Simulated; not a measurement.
# ZrGa3: further runs on the relaxed cell

One table from this session's results is given with a row withheld; the runs are named, their logs left out.

Program: an electronic-structure code. Level of theory: DFT PBEsol, scalar-relativistic, plane waves, PAW. These are calculated values, not measurements.

### The starting structure

It takes space group I4/mmm (No. 139, tetragonal). Conventional cell: a = 3.862 Å, b = 3.862 Å, c = 9.038 Å, α = 90.00°, β = 90.00°, γ = 90.00°. Around Zr (site symmetry 4/mmm) lie 12 Ga at 2.73 to 2.97 Å. Ga (site symmetry 4/mmm) has 4 Zr at 2.73 Å and 8 Ga at 2.97 Å in its first shell of neighbours. Around Ga (site symmetry -4m2) lie 8 Ga at 2.73 to 2.97 Å and 4 Zr at 2.97 Å.

Coordinates:

```xyz
4
Lattice="-1.9309 1.9309 4.5189 1.9309 -1.9309 4.5189 1.9309 1.9309 -4.5189" Properties=species:S:1:pos:R:3 pbc="T T T"
Zr    0.0000    0.0000    0.0000
Ga    0.0000    0.0000    4.5189
Ga    0.0000    1.9309    2.2594
Ga    1.9309    0.0000    2.2594
```

It is the result of an earlier relaxation at this level (volume 16.85 Å³/atom; gap on the mesh: none (metal)).

The first run:

Contents of input.yaml:

```yaml
crystal:
  lattice:
    - [-1.9113896929, 1.9113896929, 4.4732248238]
    - [1.9113896929, -1.9113896929, 4.4732248238]
    - [1.9113896929, 1.9113896929, -4.4732248238]
  atoms:
    - { symbol: Zr, position: [0.0, 0.0, 0.0] }
    - { symbol: Ga, position: [0.5, 0.5, 0.0] }
    - { symbol: Ga, position: [0.75, 0.25, 0.5] }
    - { symbol: Ga, position: [0.25, 0.75, 0.5] }
basis:
  ecutwfc: 420
kpoints:
  mp_grid: { grid: [14, 14, 14] }
hamiltonian:
  xc: pbesol
scf:
  occupations: { method: gaussian, width: 0.1 }
output:
  forces: true
  stress: true
  eigenvalues: true
relax:
  adjacent_minimum: "off"
  f_tol: 0.01
  max_steps: 30
  cell: { stress_tol: 0.1, fix: [volume] }
```

On the command line:

```console
$ dft run input.yaml --threads 1 --pin off --max-ram 2560MiB --backend cpu --events-out ev --progress --plain --runs-dir out
```

Steps of the session up to this table: Point at V/V0 = 0.97; The cell scaled to 1.03 of its volume; The cell scaled to 0.94 of its volume; The cell scaled to 1.06 of its volume; The cell scaled to 0.91 of its volume; Volume × 1.10; Volume × 0.88.

One table of the session follows, with a row left open; its other results are not shown here.

It belongs to the step «Equation of state». 

| volume (Å³/atom) | energy above the lowest point (meV/atom) | pressure (GPa) |
| --- | --- | --- |
| 14.826 | 105.5 | 18.81 |
| 15.332 | 55.8 | 12.87 |
| 15.837 | ? | ? |
| 16.343 | 5.5 | 3.60 |
| 16.848 | 0.0 | 0.00 |
| 17.353 | 4.9 | -3.04 |
| 17.859 | 18.7 | -5.61 |
| 18.533 | 48.5 | -8.43 |

Estimate the missing values for volume (Å³/atom) = 15.837.

Worked estimate for «energy above the lowest point (meV/atom)». A straight line through the neighbours (15.332, 55.8) and (16.343, 5.5) gives 55.8 + (5.5 − 55.8) × (15.837 − 15.332) / (16.343 − 15.332) = 30.7; a parabola fitted to 4 rows on both sides gives 23.3.

As computed: energy above the lowest point (meV/atom): 23.4; pressure (GPa): 7.85. In «energy above the lowest point (meV/atom)» the line misses by +7.3 and the parabola by -0.1.

Wall time of the runs with 4 atoms in the input, where recorded: PBEsol fixed-volume relaxation (7 runs), 1.7 to 2.3 min each on one thread of Arm Neoverse V1; PBEsol cell relaxation, 3.2 min on one thread of Arm Neoverse V2. Each time covers all that its run computed. The hosts were shared with other jobs. The program was a development build.
